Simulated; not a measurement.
## Relaxation of Al2Ru

The calculation used an electronic-structure code, DFT PBE, scalar-relativistic, plane waves, PAW. Run with 420 eV cutoff, 12×12×4 k-mesh, Gaussian smearing of 0.10 eV, no spin polarisation.

What was changed: biaxial strain in the a-b plane, c and atoms relaxed: -2.0 %.

Command:

```bash
dft run input.yaml --threads 1 --pin off --max-ram 2560MiB --backend cpu --events-out ev --progress --plain --runs-dir out
```

Input:

```yaml
crystal:
  lattice:
    - [3.0867191532, 0.0, 0.0]
    - [0.0, 3.0867191532, 0.0]
    - [0.0, 0.0, 8.5761666368]
  atoms:
    - { symbol: Al, position: [0.5, 0.5, 0.1586329877] }
    - { symbol: Al, position: [0.0, 0.0, 0.3413670123] }
    - { symbol: Al, position: [0.0, 0.0, 0.6586329877] }
    - { symbol: Al, position: [0.5, 0.5, 0.8413670123] }
    - { symbol: Ru, position: [0.0, 0.0, 0.0] }
    - { symbol: Ru, position: [0.5, 0.5, 0.5] }
basis:
  ecutwfc: 420
kpoints:
  mp_grid: { grid: [12, 12, 4] }
hamiltonian:
  xc: pbe
scf:
  occupations: { method: gaussian, width: 0.1 }
output:
  forces: true
  stress: true
  eigenvalues: true
relax:
  adjacent_minimum: "off"
  f_tol: 0.008
  max_steps: 40
  cell: { stress_tol: 0.015, fix: [a, b, gamma] }
```

F is the free energy. Steps run on the plane waves of an earlier cell, but the last one, and at times one on the way, on a freshly chosen basis, so a repeated geometry can differ a little in energy. The held parts of the cell keep their stress, so P needn't end at zero.

Steps:

```csv
step,F − F(1) (eV),largest force component (eV/Å),V (Å³/atom),P (GPa)
1,0.0000,0.057,13.619,5.30
2,-0.0021,0.029,13.694,4.40
3,-0.0022,0.004,13.695,4.43
4,-0.0022,0.000,13.696,4.42
5,-0.0024,0.000,13.696,4.42
```

Relaxed structure:

```yaml
crystal:
  lattice:
    - [3.08672, 0.00000, 0.00000]
    - [0.00000, 3.08672, 0.00000]
    - [0.00000, 0.00000, 8.62458]
  atoms:
    - { symbol: Al, position: [0.50000, 0.50000, 0.15788] }
    - { symbol: Al, position: [0.00000, 0.00000, 0.34212] }
    - { symbol: Al, position: [0.00000, 0.00000, 0.65788] }
    - { symbol: Al, position: [0.50000, 0.50000, 0.84212] }
    - { symbol: Ru, position: [0.00000, 0.00000, 0.00000] }
    - { symbol: Ru, position: [0.50000, 0.50000, 0.50000] }
```

The structure is tetragonal, space group I4/mmm (No. 139). The conventional cell has a = 3.087 Å, b = 3.087 Å, c = 8.625 Å, α = 90.00°, β = 90.00°, γ = 90.00°. Al (site symmetry 4mm) is surrounded by 5 Ru at 2.57 to 2.95 Å and 5 Al at 2.70 to 2.72 Å. Around Ru (site symmetry 4/mmm) lie 10 Al at 2.57 to 2.95 Å.

The run converged. It took 24 s on 1 thread of Intel(R) Xeon(R) 6975P-C (Granite Rapids), on a shared host, peak memory 0.48 GiB.